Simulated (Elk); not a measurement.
## Ti: Fourier components of the all-electron density

```
Ti
1.0
     4.56737    0.00000    0.00000
    -2.28369    3.95546    0.00000
     0.00000    0.00000    2.82624
Ti
3
Direct
  0.00000 0.00000 0.00000
  0.33333 0.66667 0.50000
  0.66667 0.33333 0.50000
```

Atom numbers follow the list: Ti1, Ti2, Ti3.

Conventional cell: a = 4.567 Å, b = 4.567 Å, c = 2.826 Å, α = 90.00°, β = 90.00°, γ = 120.00°. Ti (atom 1) has 14 Ti at 2.83 to 2.99 Å as nearest neighbours. Ti (atom 2) has 11 Ti at 2.64 to 2.99 Å as nearest neighbours.

Structure from Materials Project entry mp-72 (possibly hypothetical), not relaxed further.

Theory: Elk 11.2.3 with local patches, DFT, PBE, all-electron APW+lo, Dirac cores, scalar-relativistic bands.

The runs use a Γ-centred 8×8×12 k mesh, Fermi–Dirac smearing of 0.0544 eV, R·Kmax = 8 on the mean sphere radius, lmax = 10, no spin polarisation; no run of a second program bears this one out, and levels, gaps and moments can depend on Elk's basis and start.

|F| is in electrons for the cell listed above (3 atoms), for atoms at rest (no thermal factor, no anomalous dispersion); h k l refer to that cell's reciprocal vectors, one member of each set of equal d and |F|.

| h k l | count | d (Å) | sin θ/λ (1/Å) | F modulus (e) |
| --- | --- | --- | --- | --- |
| 1 0 0 | 6 | 3.9555 | 0.126 | 0.00 |
| 0 0 1 | 2 | 2.8262 | 0.177 | 16.83 |
| 1 -1 -1 | 12 | 2.2996 | 0.217 | ? |
| 1 1 0 | 6 | 2.2837 | 0.219 | 45.90 |
| 2 0 0 | 6 | 1.9777 | 0.253 | 0.00 |
| 1 -2 -1 | 12 | 1.7763 | 0.281 | 13.62 |
| 0 2 1 | 12 | 1.6204 | 0.309 | ? |
| 2 1 0 | 12 | 1.4950 | 0.334 | 0.00 |
| 0 0 2 | 2 | 1.4131 | 0.354 | 35.68 |
| 1 0 2 | 12 | 1.3307 | 0.376 | 0.07 |
| 3 -1 -1 | 24 | 1.3215 | 0.378 | 22.65 |
| 3 0 0 | 6 | 1.3185 | 0.379 | 33.94 |
| 2 -1 -2 | 12 | 1.2017 | 0.416 | ? |
| 3 -3 1 | 12 | 1.1949 | 0.418 | 10.47 |
| 2 0 -2 | 12 | 1.1498 | 0.435 | 0.01 |
| 2 -4 0 | 6 | 1.1418 | 0.438 | 30.47 |
| 3 1 0 | 12 | 1.0970 | 0.456 | 0.02 |
| 4 -2 -1 | 12 | 1.0587 | 0.472 | 9.55 |
| 1 2 -2 | 24 | 1.0270 | 0.487 | 0.02 |
| 4 -1 -1 | 24 | 1.0227 | 0.489 | 18.65 |

**Question.** Fill in the row 2 -1 -2.

**Answer.** |F| = 31.66 e.

**Question.** Fill in the row 0 2 1.

**Answer.** |F| = 25.97 e.

**Question.** Fill in the row 1 -1 -1.

**Answer.** |F| = 30.67 e.

**Question.** What is F(000)?

**Answer.** The number of electrons in the cell, 66.

Run time: the Elk run behind this (3 atoms in its input) took 64 s on one thread of Intel Xeon 6975P-C (Granite Rapids). Command: `OMP_NUM_THREADS=1 elk`. The host was shared, so the time is rough.
